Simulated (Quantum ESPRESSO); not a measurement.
Write the native input for Quantum ESPRESSO 7.5 that does the following.

```
Task                       : work function
Functional                 : PBE
Potentials or basis        : PseudoDojo 0.4.1 SR PBE standard
Cutoff                     : 1116 eV
Density cutoff             : 4463 eV
k mesh                     : 9 × 9 × 1
Occupations                : fermi-dirac, width 0.05 eV
Spin                       : no spin polarisation
Boundary across the vacuum : dipole
Tefield                    : yes
Dipfield                   : yes
Emaxpos                    : 0.9797
Eopreg                     : 0.0406
Eamp                       : 0
Mixing mode                : local-TF
Mixing beta                : 0.3
Most SCF iterations        : 150
SCF threshold              : 6e-09 Ry
```

The system is NbIr, a slab with vacuum.

```
Nb Ir
1.0
     2.84800    0.00000    0.00000
     0.00000    2.84800    0.00000
     0.00000    0.00000   24.65750
Nb Ir
3 3
Direct
  0.50000 0.50000 0.30417
  0.50000 0.50000 0.46083
  0.50000 0.50000 0.61750
  0.00000 0.00000 0.38250
  0.00000 0.00000 0.53917
  0.00000 0.00000 0.69583
```

These files were run (other wordings do the same):

pw.in

```
&CONTROL
  calculation = 'scf'
  prefix = 'pwscf'
  outdir = './tmp'
  pseudo_dir = './pseudo'
  tprnfor = .true.
  disk_io = 'low'
  tefield = .true.
  dipfield = .true.
/
&SYSTEM
  ibrav = 0
  celldm(1) = 8
  nat = 6
  ntyp = 2
  ecutwfc = 82
  nbnd = 58
  occupations = 'smearing'
  smearing = 'fd'
  degauss = 0.00367493
  edir = 3
  emaxpos = 0.9797
  eopreg = 0.0406
  eamp = 0
/
&ELECTRONS
  conv_thr = 6d-09
  electron_maxstep = 150
  mixing_beta = 0.3
  mixing_mode = 'local-TF'
/
ATOMIC_SPECIES
Nb    92.9064 Nb.upf
Ir   192.2170 Ir.upf
CELL_PARAMETERS alat
  0.6727425003668   0.0000000000000   0.0000000000000
  0.0000000000000   0.6727425003668   0.0000000000000
  0.0000000000000   0.0000000000000   5.8244902397450
ATOMIC_POSITIONS crystal
Nb     0.5000000000    0.5000000000    0.3041670891
Ir     0.0000000000    0.0000000000    0.3825002535
Nb     0.5000000000    0.5000000000    0.4608334178
Ir     0.0000000000    0.0000000000    0.5391665822
Nb     0.5000000000    0.5000000000    0.6174997465
Ir     0.0000000000    0.0000000000    0.6958329109
K_POINTS automatic
9 9 1 0 0 0
```

pp_density.in

```
&INPUTPP
  prefix = 'pwscf'
  outdir = './tmp'
  filplot = 'density.dat'
  plot_num = 0
/
&PLOT
  nfile = 1
  filepp(1) = 'density.dat'
  iflag = 3
  output_format = 6
  fileout = 'density.cube'
/
```

pp_potential.in

```
&INPUTPP
  prefix = 'pwscf'
  outdir = './tmp'
  filplot = 'potential.dat'
  plot_num = 11
/
&PLOT
  nfile = 1
  filepp(1) = 'potential.dat'
  iflag = 3
  output_format = 6
  fileout = 'potential.cube'
/
```

pp_elf.in

```
&INPUTPP
  prefix = 'pwscf'
  outdir = './tmp'
  filplot = 'elf.dat'
  plot_num = 8
/
&PLOT
  nfile = 1
  filepp(1) = 'elf.dat'
  iflag = 3
  output_format = 6
  fileout = 'elf.cube'
/
```

Potentials or basis: PseudoDojo 0.4.1 SR PBE standard.

Run with:

```bash
$ OMP_NUM_THREADS=1 mpirun -n 2 pw.x -nk 2 -in pw.in > pw.out
$ OMP_NUM_THREADS=1 mpirun -n 1 pp.x -in pp_density.in > pp_density.out
$ OMP_NUM_THREADS=1 mpirun -n 1 pp.x -in pp_potential.in > pp_potential.out
$ OMP_NUM_THREADS=1 mpirun -n 1 pp.x -in pp_elf.in > pp_elf.out
```

It gave:

```yaml
Largest_force: 1.123 eV/Å
Band_gap_on_the_k_mesh: none (metal or under the smearing width)
Dipole_across_the_slab: -0.02 D
Work_function_of_the_upper_face: 4.71 eV
Work_function_of_the_lower_face: 4.63 eV
```

It took 14 min on 2 MPI ranks on Arm Neoverse V1, on a shared host, peak memory 1.1 GiB a rank.
